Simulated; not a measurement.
**ZrSiO4 (I4_1/amd): Sn in place of Zr**

What happens around Sn in place of Zr in ZrSiO4 (I4_1/amd)? The defect sits in a supercell of 36 host atoms, whose cell is held.

Program: an electronic-structure code. Level of theory: DFT PBE, scalar-relativistic, plane waves, PAW. These are calculated values, not measurements.

2 further runs of the same task are left out: 2 set aside as unsound or not needed.

### 1 The starting structure

The cell holds 36 atoms (O24Si6SnZr5): a = 6.678 Å, b = 6.678 Å, c = 10.195 Å, α = 109.12°, β = 109.12°, γ = 90.00°.

The coordinates of this cell stand in the input of its own run.

The host was relaxed before at PBE: a = 6.678 Å, b = 6.678 Å, c = 6.023 Å, α = 90.00°, β = 90.00°, γ = 90.00° (conventional cell), 11.191 Å³/atom.

Places, in fractions of the supercell: Sn in place of Zr at (0.333, 0.333, 0.667). The start keeps the symmetry of the ideal site.

Earlier runs gave the host's free energy in this supercell, -42589.274 eV, its gap, 4.59 eV.

### 2 Charge 0, atoms relaxed

The input, input.yaml:

```yaml
crystal:
  lattice:
    - [0.0, 6.6775195375, 0.0]
    - [-6.6775195375, 0.0, 0.0]
    - [3.3387597687, -3.3387597687, 9.0352168343]
  atoms:
    - { symbol: Sn, position: [0.3333333333, 0.3333333333, 0.6666666667] }
    - { symbol: Zr, position: [0.0, 0.0, 0.0] }
    - { symbol: Zr, position: [0.6666666667, 0.6666666667, 0.3333333333] }
    - { symbol: Zr, position: [0.5833333333, 0.0833333333, 0.1666666667] }
    - { symbol: Zr, position: [0.25, 0.75, 0.5] }
    - { symbol: Zr, position: [0.9166666667, 0.4166666667, 0.8333333333] }
    - { symbol: Si, position: [0.5, 0.5, 0.0] }
    - { symbol: Si, position: [0.1666666667, 0.1666666667, 0.3333333333] }
    - { symbol: Si, position: [0.8333333333, 0.8333333333, 0.6666666667] }
    - { symbol: Si, position: [0.0833333333, 0.5833333333, 0.1666666667] }
    - { symbol: Si, position: [0.75, 0.25, 0.5] }
    - { symbol: Si, position: [0.4166666667, 0.9166666667, 0.8333333333] }
    - { symbol: O, position: [0.2561285, 0.4398883867, 0.8797767734] }
    - { symbol: O, position: [0.9227951667, 0.1065550534, 0.2131101067] }
    - { symbol: O, position: [0.5894618333, 0.77322172, 0.54644344] }
    - { symbol: O, position: [0.02322172, 0.3394618333, 0.04644344] }
    - { symbol: O, position: [0.6898883867, 0.0061285, 0.3797767734] }
    - { symbol: O, position: [0.3565550534, 0.6727951667, 0.7131101067] }
    - { symbol: O, position: [0.02322172, 0.7069816067, 0.04644344] }
    - { symbol: O, position: [0.6898883867, 0.3736482734, 0.3797767734] }
    - { symbol: O, position: [0.3565550534, 0.0403149401, 0.7131101067] }
    - { symbol: O, position: [0.2903149401, 0.1065550534, 0.2131101067] }
    - { symbol: O, position: [0.9569816067, 0.77322172, 0.54644344] }
    - { symbol: O, position: [0.6236482734, 0.4398883867, 0.8797767734] }
    - { symbol: O, position: [0.5601116133, 0.7438715, 0.1202232266] }
    - { symbol: O, position: [0.22677828, 0.4105381667, 0.45355656] }
    - { symbol: O, position: [0.8934449466, 0.0772048333, 0.7868898933] }
    - { symbol: O, position: [0.3272048333, 0.6434449466, 0.2868898933] }
    - { symbol: O, position: [0.9938715, 0.3101116133, 0.6202232266] }
    - { symbol: O, position: [0.6605381667, 0.97677828, 0.95355656] }
    - { symbol: O, position: [0.9596850599, 0.6434449466, 0.2868898933] }
    - { symbol: O, position: [0.6263517266, 0.3101116133, 0.6202232266] }
    - { symbol: O, position: [0.2930183933, 0.97677828, 0.95355656] }
    - { symbol: O, position: [0.22677828, 0.0430183933, 0.45355656] }
    - { symbol: O, position: [0.8934449466, 0.7096850599, 0.7868898933] }
    - { symbol: O, position: [0.5601116133, 0.3763517266, 0.1202232266] }
  host:
    lattice:
      - [-3.3387597687, 3.3387597687, 3.0117389448]
      - [3.3387597687, -3.3387597687, 3.0117389448]
      - [3.3387597687, 3.3387597687, -3.0117389448]
    atoms:
      - { symbol: Zr, position: [0.0, 0.0, 0.0] }
      - { symbol: Zr, position: [0.75, 0.25, 0.5] }
      - { symbol: Si, position: [0.5, 0.5, 0.0] }
      - { symbol: Si, position: [0.25, 0.75, 0.5] }
      - { symbol: O, position: [0.1359052734, 0.3196651601, 0.8162401133] }
      - { symbol: O, position: [0.0696651601, 0.7534250468, 0.6837598867] }
      - { symbol: O, position: [0.0696651601, 0.3859052734, 0.3162401133] }
      - { symbol: O, position: [0.5034250468, 0.3196651601, 0.1837598867] }
      - { symbol: O, position: [0.6803348399, 0.4965749532, 0.8162401133] }
      - { symbol: O, position: [0.6140947266, 0.9303348399, 0.6837598867] }
      - { symbol: O, position: [0.2465749532, 0.9303348399, 0.3162401133] }
      - { symbol: O, position: [0.6803348399, 0.8640947266, 0.1837598867] }
basis:
  ecutwfc: 420
  xc_grid: 2
kpoints:
  mp_grid: { grid: [2, 2, 2], shift: [0.0, 0.0, 0.0] }
hamiltonian:
  xc: pbe
scf:
  occupations: { method: gaussian, width: 0.02 }
output:
  forces: true
  stress: false
  eigenvalues: true
  charged_corrections: { defect_position: [0.33333333, 0.33333333, 0.66666667] }
  write_density: true
  write_potential: true
  elf: true
  volumetric_format: npy
relax:
  adjacent_minimum: "off"
  f_tol: 0.03
  max_steps: 40
```

Command:

```sh
$ dft run input.yaml --threads 8 --pin off --max-ram 16384MiB --backend cpu --events-out ev --progress --plain --runs-dir out
```

Log, shortened:

```text
Warning: RAYON_NUM_THREADS=8 ignored (pool sized by the plan → 8); use --threads N
[...]
Pseudopotentials: kind: paw
Pseudopotential: Sn, paw, valence charge 14, recommended cutoff 420 eV (normal), Sn.paw
Pseudopotential: Zr, paw, valence charge 12, recommended cutoff 420 eV (normal), Zr.paw
Pseudopotential: Si, paw, valence charge 4, recommended cutoff 420 eV (normal), Si.paw
Pseudopotential: O, paw, valence charge 6, recommended cutoff 420 eV (normal), O.paw
Functional definition: PBE
[...]
Crystal: 36 atoms, lattice volume = 402.874 Å³
Basis set: ecut = 420 eV, 7831 PW (Γ), exchange–correlation on 90×90×144 points (8 copies of the dense FFT grid, shifted against one another)
Bands: 157, of which v1, the nominal top of the filled ones, is band 121 counted from 1 (120 counted from 0)
Symmetry: 8 space group operations
Space group: I-4m2 (ITA 119), of the structure as read, at distance tolerance 7.4e-5 Å
k-points: 4 of 8
[...]
SCF iter   1: F=—  HF=-44423.145923 eV  |F-HF|=—  |Δ(HF+E_count)|=         —  Δρ=2.72e-3  dr2=1.96e-2  ethr=1.77e-3  ⟨swp⟩=6.2  Hψ=2505  notcnv=0  defer=64
[...]
relax step   1: F+E_penalty+E_count = -44423.14803296 eV  Δ(F+E_penalty+E_count) = +0.000e0 eV  max|allowed force component| = 3.678e-1 eV/Å  Δτ_max = 0.0000 Å  (6 SCF iters, dr2 threshold 2.25e-5 eV, accepted)
[...]
relax step   4: F+E_penalty+E_count = -44423.16400259 eV  Δ(F+E_penalty+E_count) = -8.818e-4 eV  max|allowed force component| = 2.587e-2 eV/Å  Δτ_max = 0.0022 Å  (4 SCF iters, dr2 threshold 2.71e-6 eV, accepted)
[...]
relax step   5: F+E_penalty+E_count = -44423.16400267 eV  Δ(F+E_penalty+E_count) = -7.688e-8 eV  max|allowed force component| = 2.587e-2 eV/Å  Δτ_max = 0.0000 Å  (3 SCF iters, accepted)
SCF converged after 3 iterations
Free energy (F): -44423.164003 eV
[...]
E sigma→0 (E₀):  -44423.164003 eV
Fermi energy:    9.152107 eV
[...]
--- Forces (eV/Å), atoms counted from 1 ---
  atom   1  Sn     0.00000000     0.00000000     0.00000000
  atom   2  Zr     0.00000000    -0.00000000    -0.00255628
  atom   3  Zr    -0.00000000     0.00000000     0.00255628
  atom   4  Zr    -0.00000000    -0.00000000     0.00000000
  atom   5  Zr    -0.00000000     0.00000000     0.02586790
  atom   6  Zr     0.00000000    -0.00000000    -0.02586790
  atom   7  Si    -0.00000000     0.00000000     0.00748976
  atom   8  Si     0.00000000    -0.00000000    -0.00748976
[...]
```

### 3 More of the same log: Sn_Zr, charge +0, atoms relaxed at the host's cell

Output, continued, shortened:

```text
  atom  30  O      0.00000000    -0.00403483    -0.00788841
  atom  31  O      0.00000000    -0.01264429    -0.00103343
  atom  32  O      0.00000000     0.01308426    -0.00014860
  atom  33  O      0.00000000     0.00403483    -0.00788841
  atom  34  O     -0.00665050    -0.00000000    -0.00043993
  atom  35  O     -0.01039333     0.00000000     0.01543827
  atom  36  O      0.00355384    -0.00000000    -0.00640206
[...]
--- Band table (eV) ---
[...]
--- Relaxed structure (5 steps of the walk, 5 accepted, 0 SCFs on fresh bases) ---
  F+E_penalty+E_count = -44423.16400267 eV   max|allowed force component| = 2.587e-2 eV/Å
  atoms:
    - { symbol: Sn, position: [0.33333333333333337, 0.33333333333333337, 0.6666666666666667] }
    - { symbol: Zr, position: [-0.00029243903982864176, -0.0002924390398286401, -0.0005848780796573048] }
[...]
    - { symbol: O, position: [0.2264813411135499, 0.4109046615679225, 0.4529626822270998] }
    - { symbol: O, position: [0.8935515448809938, 0.07707399604439985, 0.7871030897619876] }
    - { symbol: O, position: [0.3272232707372231, 0.6432182711540524, 0.2864365423081046] }
    - { symbol: O, position: [0.99419778895522, 0.31136804241012017, 0.6227360848202403] }
    - { symbol: O, position: [0.6601666247784006, 0.9765494382864106, 0.9530988765728214] }
    - { symbol: O, position: [0.9592132715708815, 0.6432182711540523, 0.2864365423081046] }
    - { symbol: O, position: [0.6285382958650202, 0.31136804241012006, 0.6227360848202402] }
    - { symbol: O, position: [0.29293225179442073, 0.9765494382864106, 0.9530988765728213] }
    - { symbol: O, position: [0.2264813411135499, 0.0420580206591773, 0.4529626822270998] }
    - { symbol: O, position: [0.8935515448809939, 0.7100290937175879, 0.7871030897619878] }
    - { symbol: O, position: [0.560261028097959, 0.37634378686234354, 0.12052205619591815] }
```

Wall time 14 s (8 threads of Arm Neoverse V1, shared host); peak memory 1.5 GiB.

The steps of the relaxation:

```
step  energy from step 1 (eV/cell)  largest force component (eV/Å)
   1                        0.0000                          0.3678
   2                       -0.0111                          0.2970
   3                       -0.0151                          0.1243
   4                       -0.0160                          0.0259
   5                       -0.0160                          0.0259
```

Step 1 is the start. Step 5 solves the same geometry again.

The largest move, 0.02 Å, is shared by several atoms, O18 among them.

Result: free energy -44423.164 eV, gap on the mesh 2.95 eV.

Density in a lattice plane of the grid's cell (edges 6.68 and 10.19 Å, at 0.333 of the third edge), which holds Sn and O.

Ten even steps from ' ' (0.03 e/Å³) to '@' (13.15 e/Å³):
```
                                
                                
..                          ....
                          ..::::
                                
        ..++**..                
==::    --@@**..  ..==--      ..
==..    ..::      ::==..      ::
                                
                                
      ..::                      
      ....          ..--::      
                    ::--..      
                                
                                
                                
                ..::..          
....            ::==..          
++==..          ....          ..
::..                          ..
```
Columns run along the first of these edges and rows up along the second, over one cell in 16 and 20 even steps from the bottom left corner. Atoms in the plane (fractional): Sn at (0.33, 0.67), O at (0.02, 0.05), O at (0.99, 0.62), O at (0.63, 0.62).

ELF in the same plane.

Ten even steps from '0' (0.00) to '9' (0.83):
```
6411443223441036
2028985138984013
8159983159982499
7037741158731899
1101122211011575
9951200114896115
6972000249788259
7952212289796388
8511221168982389
1036863013323233
0389995002699720
0599972017989830
0378510039989710
0111100027996100
0000000001110000
0000000035541000
4652001799983001
9996004997971028
5696003899720179
9971001464100179
```
Columns run along the first of these edges and rows up along the second, over one cell in 16 and 20 even steps from the bottom left corner. Atoms in the plane (fractional): Sn at (0.33, 0.67), O at (0.02, 0.05), O at (0.99, 0.62), O at (0.63, 0.62).

Both are smooth fields of the valence electrons: close to the nuclei they are not physical.

The highest ELF values outside the cores: 0.86 on the O–Si line, 0.7 Å from O; 0.85 in the shell around O, 0.7 Å from O; 0.85 beside O, off the lines to its neighbours, 0.6 Å from O.

### 4 How the shell moved

| state | neighbours of the first change (round the atom where it ends) | largest move from the ideal sites (Å) | cell moment (μB) | gap on the mesh (eV) |
| --- | --- | --- | --- | --- |
| ideal sites | 4 O at 2.15, 4 O at 2.28 Å |  | 0.00 |  |
| charge 0 | 4 O at 2.15, 4 O at 2.29 Å | 0.02 | 0.00 | 2.95 |

### 5 What came out

| quantity | value |
| --- | --- |
| formation energy, neutral | 6.45 eV |
| largest move, neutral | 0.02 Å |

**Reading.** With atoms taken from and given to the elements' standard states, the neutral defect costs 6.45 eV; that is one limit of the chemical potentials, and it holds no correction for gases. In the neutral cell the nearest neighbours hardly move on average. A cell of 36 atoms is small: the defect feels its images, and no test of size was made.
